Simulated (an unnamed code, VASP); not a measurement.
## GaP: VASP beside the unnamed code

One calculation is typed for both programs; each brings its own data sets. How far apart do they land? The cell is taken from a series of runs on this material, whose earlier steps may have relaxed, scaled, displaced or heated it; both programs get it as it stands.

Main program and level: unnamed code; plane waves, with VASP 6.6.1 beside it; LDA.

### 1. The structure

It takes space group Imm2 (No. 44, orthorhombic). Conventional cell: a = 3.810 Å, b = 3.965 Å, c = 5.294 Å, α = 90.00°, β = 90.00°, γ = 90.00°. Nearest to P lie 4 Ga at 2.34 to 2.37 Å. Nearest to Ga lie 4 P at 2.34 to 2.37 Å. Farther neighbours are not listed.

### 2. The unnamed code: zone-centre phonons, LDA

The unnamed code runs on its PAW soft_1 files.

Second derivatives magnify differences that forces hide, and they need a tight electronic threshold.

input.yaml

```yaml
crystal:
  lattice:
    - [0.0547092263, 2.7488246931, 2.6469949594]
    - [2.7488246931, 0.0547092263, 2.6469949594]
    - [2.8035339193, 2.8035339193, -2.0e-10]
  atoms:
    - { symbol: P, position: [0.7527765807, 0.7527765807, 0.7472234193] }
    - { symbol: Ga, position: [-0.0027765807, -0.0027765807, 0.0027765807] }
kpoints:
  mp_grid: { grid: [12, 12, 12] }
hamiltonian:
  xc: lda
  pseudopotentials: { kind: paw, paw: { folder: soft_1 }, xc_functional: pbe }
scf:
  occupations: { method: fixed }
output:
  eigenvalues: true
phonons:
  method: dfpt
```

On the command line:

```
> dft run input.yaml --threads 4 --pin off --max-ram 10240MiB --backend cpu --events-out ev --progress --plain --runs-dir out
```

Numbers of over 12 decimals in the logs are rounded to 6 here.

Output:

```text
zone centre: on kpoints.mp_grid the ground state, and the responses unless they are solved on pairs of k-points, stand on 476 of the mesh's 1728 k-points, reduced under 2 symmetry operations, with k and −k counted as one. Each operation leaves every solved displacement unchanged or reverses it
Engine: dft, aarch64-unknown-linux-gnu
Pseudopotentials: kind: paw
Pseudopotential: P, paw, valence charge 5, recommended cutoff 420 eV (normal), soft_1/P.paw
Pseudopotential: Ga, paw, valence charge 13, recommended cutoff 420 eV (normal), soft_1/Ga.paw
Functional definition: SPW92
  exchange = slater_x
  correlation = pw_c
Crystal: 2 atoms, lattice volume = 39.986 Å³
Basis set: ecut = 420 eV, 789 PW (Γ), exchange–correlation on 54×54×54 points (8 copies of the dense FFT grid, shifted against one another)
Bands: 13, of which v1, the nominal top of the filled ones, is band 9 counted from 1 (8 counted from 0)
Symmetry: 4 space group operations
k-points: 476 of 1728 (irreducible under 2 space group operations, time reversal used)
Non-local potential: P, projectors of the file, l = 0: 2, l = 1: 2, l = 2: 1
Non-local potential: Ga, projectors of the file, l = 0: 2, l = 1: 2, l = 2: 3, l = 3: 1
PAW form: soft (Blöchl's): semilocal exchange-correlation on the pseudo side does not see the compensation charge
PAW frozen core: P, regenerated for the run's functional, and the local potential with it (the file was generated under x = pbe(κ = 0.804, μ = 0.219515), c = pbe(β = 0.066725))
PAW frozen core: Ga, regenerated for the run's functional, and the local potential with it (the file was generated under x = pbe(κ = 0.804, μ = 0.219515), c = pbe(β = 0.066725))
PAW one-centre angular grid: P, 110 points (default); XC on 64 Gauss nodes
PAW one-centre angular grid: Ga, 590 points (default); XC on 64 Gauss nodes
Initial density: superposition of atomic densities (chi_scale 0.1, normalization cell, long waves kept (reshape's long-wave potential 0.00 eV rms))
Initial wavefunctions: pseudopotential atomic-orbital guess
Functional: x = slater, c = lda
SCF iter   1: F=—  HF=-4433.936243 eV  |F-HF|=—  |Δ(HF+E_count)|=         —  Δρ=4.40e-2  dr2=6.50e-1  ethr=3.10e-3  ⟨swp⟩=5.0  Hψ=33384  notcnv=0  defer=931
preconditioner: auto → none  [insulator: Δε(μ)=1.426 eV  Ē_g=15.416 eV  n_scr=14 (ndim 8)  ℏωp=24.9 eV  f_vac=0.000  ε∞_Penn≈3.6]
SCF iter   2: F=—  HF=-4433.764390 eV  |F-HF|=—  |Δ(HF+E_count)|=   1.72e-1  Δρ=1.99e-2  dr2=8.98e-2  ethr=3.10e-3  ⟨swp⟩=2.1  Hψ=11321  notcnv=0  defer=887
SCF iter   3: F=—  HF=-4433.750694 eV  |F-HF|=—  |Δ(HF+E_count)|=   1.37e-2  Δρ=5.16e-3  dr2=1.07e-2  ethr=4.99e-4  ⟨swp⟩=3.0  Hψ=11404  notcnv=0  defer=940
SCF iter   4: F=—  HF=-4433.746704 eV  |F-HF|=—  |Δ(HF+E_count)|=   3.99e-3  Δρ=2.24e-3  dr2=7.29e-4  ethr=5.95e-5  ⟨swp⟩=2.9  Hψ=12011  notcnv=0  defer=951
SCF iter   5: F=—  HF=-4433.746385 eV  |F-HF|=—  |Δ(HF+E_count)|=   3.20e-4  Δρ=5.06e-4  dr2=3.93e-5  ethr=4.05e-6  ⟨swp⟩=2.0  Hψ=11425  notcnv=0  defer=952
SCF iter   6: F=—  HF=-4433.746384 eV  |F-HF|=—  |Δ(HF+E_count)|=   4.69e-7  Δρ=3.81e-5  dr2=3.92e-7  ethr=2.18e-7  ⟨swp⟩=2.3  Hψ=7580  notcnv=0  defer=490
SCF iter   7: F=—  HF=-4433.746384 eV  |F-HF|=—  |Δ(HF+E_count)|=   3.95e-7  Δρ=6.56e-6  dr2=1.80e-8  ethr=2.18e-9  ⟨swp⟩=2.5  Hψ=11495  notcnv=0  defer=193
SCF iter   8: F=—  HF=-4433.746384 eV  |F-HF|=—  |Δ(HF+E_count)|=   6.73e-9  Δρ=1.54e-6  dr2=5.10e-10  ethr=1.00e-10  ⟨swp⟩=2.6  Hψ=9389  notcnv=0  defer=193
SCF iter   9: F=-4433.746384 eV  HF=-4433.746384 eV  |F-HF|=1.82e-12  |Δ(HF+E_count)|=  1.02e-10  Δρ=1.61e-7  dr2=4.11e-12  ethr=1.00e-12  ⟨swp⟩=9.0  Hψ=44468  notcnv=0
SCF 1 converged in 9 iterations: F = -4433.746384 eV  dr2 = 4.11e-12
  greatest PAW one-centre occupation: 0.994 electrons in one spin orbital (limit 2), on the Ga atom at site 1 (counted from 0), in its partial waves of l = 2
DFPT response loops at Γ: preconditioner auto → none (the input reference at scf.mixing.eps_inf says where Resta's filter doesn't serve); β = 0.50; Broyden in place of MSR1
SCF converged after 9 iterations
Free energy (F): -4433.746384 eV
Harris-Foulkes:  -4433.746384 eV  (|F-HF|=1.82e-12)
Internal energy: -4433.746384 eV  (E = F + TS)
E sigma→0 (E₀):  -4433.746384 eV
Fermi energy:    7.099939 eV
--- Per-component energies (eV) ---
  E_band       = -62.361143
  E_kinetic    = 181.401692
  E_local      = -1672.008534  (includes V_loc(G=0)·N_el)
  E_nonlocal   = -57.413843
  E_hartree    = 1011.288897
  E_xc         = -135.584705
  E_vxc        = -118.126236  (∫ρ·V_xc dr)
  E_paw        = -2445.038921  (= ΣΔE_a)
  E_vpaw       = -418.791850  (= ΣTr[D̂ρ^β])
  E_aug_tail   = -0.000213  (compensation charges beyond the density's cutoff)
  E_ewald      = -1318.236590
  E_core_change = 1.845833  (= ΣΔE_core)
  E_smearing   = -0.000000  (= −TS)
  E_closure    = 0.000000  (closes the sum)
  Σ components = -4433.746384   (vs F -4433.746384, Δ=0.00e0)
--- Band table (eV; the first three rows and the last of 476) ---
  k-point 0: bands = [... 5 lower, -5.6241, 6.7856, 7.0575, 7.0999, 8.6236, 10.5883, 10.7907, 11.0396]
  k-point 1: bands = [... 5 lower, -5.5351, 5.9169, 6.9167, 6.9398, 9.2171, 10.7518, 10.9721, 11.1964]
  k-point 2: bands = [... 5 lower, -5.2740, 4.4111, 6.6602, 6.6799, 9.4106, 11.1313, 11.5266, 11.9068]
  k-point 475: bands = [... 5 lower, -2.4602, 0.2510, 3.8374, 4.3036, 8.0325, 8.6815, 17.3906, 17.6008]
--- Phonons (Γ-DFPT): 4 representative perturbations + reference, on 476 of 1728 k-points (Σ response iterations 12) ---
  k mesh reduced under 2 symmetry operations, with k and −k counted as one. Each operation leaves every solved displacement unchanged or reverses it
  ASR residual: 6.310e-5 → 0.000e0 eV/Å²; symmetrization residual: 2.389e-6 eV/Å²
  ASR residual per site (eV/Å²): 4.42e-5 6.31e-5
  Γ frequencies (cm⁻¹): 0.00 0.00 0.00 345.67 354.50 363.87
  non-analytic LO–TO correction: not included (Born effective charges unavailable; polar crystals: no LO–TO splitting at Γ)
```

Run time: 35 s. Hardware: 4 threads of Arm Neoverse V1, shared host; peak memory 0.94 GiB.

(Part 1 of 2 ends here.)

[Lines on the potential files, build, host, timing and source positions are cut from VASP's logs without a mark.]

[Logs are printed without paths, hosts, clocks, repeated set-up lines and the standing remarks that a program may print on its own settings, such as how far it seeks lower states.]

[Hosts, paths, dates, database ids (printed as entryN), source tags and the programs' standing remarks are cut or masked in the printed files.]

[VASP runs that did not converge can be left out without a line of their own.]
